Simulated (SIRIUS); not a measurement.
# Si under changes of volume

One of the cells (20.568 Å³/atom); the others are scaled copies at fixed shape and fractional positions:

```
Si
1.0
     0.00000    2.73988    2.73988
     2.73988    0.00000    2.73988
     2.73988    2.73988    0.00000
Si
2
Direct
  0.50000 0.50000 0.50000
  0.75000 0.75000 0.75000
```

- Program: SIRIUS 7.10.0
- Functional: PBEsol
- Potentials or basis: PseudoDojo 0.4.1 PBEsol standard (scalar relativistic)
- Cutoff: 490 eV
- Density cutoff: 1959 eV
- k mesh: 8 × 8 × 8
- Occupations: fermi-dirac, width 0.05 eV
- Spin: no spin polarisation

```csv
volume (Å³/atom),energy over the lowest point (meV/atom),pressure (GPa),gap on the mesh (eV)
18.955,?,?,?
19.358,5.88,3.4,0.45
19.761,0.00,1.3,0.49
20.568,2.98,-2.4,0.55
20.971,10.88,-3.9,0.58
21.375,22.47,-5.3,0.61
```

Q: What does the run at 18.955 Å³/atom give?

A: Energy over the lowest point 17.41 meV/atom; pressure 5.8 GPa; gap on the mesh 0.42 eV.

Worked out: A Birch-Murnaghan fit of order 3 (a polynomial in V^(-2/3)) to the other rows has its minimum at 20.03 Å³/atom with B0 = V·E''(V) = 94 GPa and B' = 4.4. It gives 17.44 meV/atom at 18.955 Å³/atom, against the run's 17.41, and -dE/dV = 5.8 GPa, against 5.8. A straight line through the other rows of the gap, of slope 1.59 eV per unit of ln V, extrapolates to 0.42 eV, against the run's 0.42.

Energies are extrapolated to zero smearing.

A mesh can miss the band edges.

Time and hardware: 6 timed runs behind this (PBEsol single point; inputs of 2 atoms) took 6.7 to 8.4 s of wall time each (median 7.7 s), on one thread of Arm Neoverse V1. The hosts were shared with other jobs, which can slow a run.
